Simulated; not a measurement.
Crystal: EuCo2P2.

```
CELL_PARAMETERS angstrom
-1.89076 1.89076 5.43496
1.89076 -1.89076 5.43496
1.89076 1.89076 -5.43496
ATOMIC_POSITIONS crystal
Eu 0.00000 0.00000 0.00000
Co 0.25000 0.75000 0.50000
Co 0.75000 0.25000 0.50000
P 0.35210 0.35210 0.00000
P 0.64790 0.64790 0.00000
```

The cell is a database's computed one.

Base run:

- Program: an electronic-structure code
- Functional: PBE
- Potentials or basis: built-in PAW
- Cutoff: 420 eV (not typed: the program's choice for these potentials)
- k mesh: 10 × 10 × 10
- Occupations: gaussian, width 0.014 eV
- Spin: collinear spin, ferromagnetic start
- Starting moments: [7.0, 2.0, 2.0, 0.0, 0.0] μB

Its results: band gap on the k mesh none (metal or under the smearing width); pressure 1.3 GPa; net moment 7.78 μB per cell; site moments Eu +6.68; Co +0.46; P -0.02 μB; largest force 0.628 eV/Å.

Q: The run is repeated on the same cell with these changes: functional from PBE to r2SCAN; cutoff from 420 eV (not typed: the program's choice for these potentials) to 500 eV (not typed: the program's choice for these potentials); occupations from gaussian, width 0.014 eV to fermi-dirac, width 0.05 eV. What comes out?

A: Band gap on the k mesh none (metal or under the smearing width); pressure -0.4 GPa; net moment 8.17 μB per cell; site moments Eu +6.74; Co +0.64; P -0.02 μB; largest force 0.060 eV/Å.

Caveats: spin-orbit coupling is left out, which moves the levels of the heavy elements; without U or exact exchange the f levels are misplaced, which can close gaps and shift moments and volumes; the magnetic or orbital state may not be the lowest (some runs); the PAW data sets come from PBE, with cores solved anew for the run's functional, which leaves a small shift of forces and pressure (some runs).

Wall-clock times with 5 atoms in the input: PBE single point, 29 s; r2SCAN band structure, 78 s. They ran on 2 threads of Intel Xeon 6975P-C (Granite Rapids). Launch command: `dft run input.yaml --threads 2 --pin off --max-ram 5632MiB --backend cpu --events-out ev --progress --plain --runs-dir out`. Each time covers all that its run computed. The hosts were shared with other jobs. The program was a development build.
